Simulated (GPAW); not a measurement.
InGaAs2: equation of state with LDA

InGaAs2:

```xyz
4
Lattice="2.1144 1.2208 6.9005 -2.1144 1.2208 6.9005 0.0000 -2.4415 6.9005" Properties=species:S:1:pos:R:3 pbc="T T T"
In    0.0000    0.0000   12.9355
As    0.0000    0.0000   10.2598
As    0.0000    0.0000    0.0983
Ga    0.0000    0.0000    2.5833
```

The cell comes from a database or a generator and needn't be the stable form of this composition.

```yaml
Program: GPAW 26.7.0
Task: equation of state
Functional: LDA
Potentials_or_basis: the program's PAW data sets (release 1.2.1) made for this functional
Cutoff: 600 eV
Basis: pw
k_mesh: 5 × 5 × 5
Occupations: fermi-dirac, width 0.05 eV
Spin: no spin polarisation
Maxiter: 150
Eos_scales: "[0.94, 0.96, 0.98, 1.0, 1.02, 1.04, 1.06]"
```

```yaml
Equilibrium_volume: "24.83 Å³/atom (rough: see the caveat)"
Bulk_modulus_at_fixed_shape_and_positions: 67 GPa (rough)
```

Energy against volume, from the lowest point:
| volume (Å³/atom) | energy (meV/atom) |
| --- | --- |
| 25.114 | 0.00 |
| 25.649 | 4.66 |
| 26.183 | 13.29 |
| 26.717 | 25.43 |
| 27.252 | 40.67 |
| 27.786 | 58.63 |
| 28.320 | 78.98 |

It took 7.7 min on 1 thread of Arm Neoverse V2 (shared host), peak memory 0.49 GiB.

Caveat: the minimum lies near or beyond the end of the volumes run; the cell was scaled at fixed shape and fractional positions, which overstates the stiffness of a crystal with free parameters, most of all of layers and chains; the program warned that so skewed a cell can give wrong results.
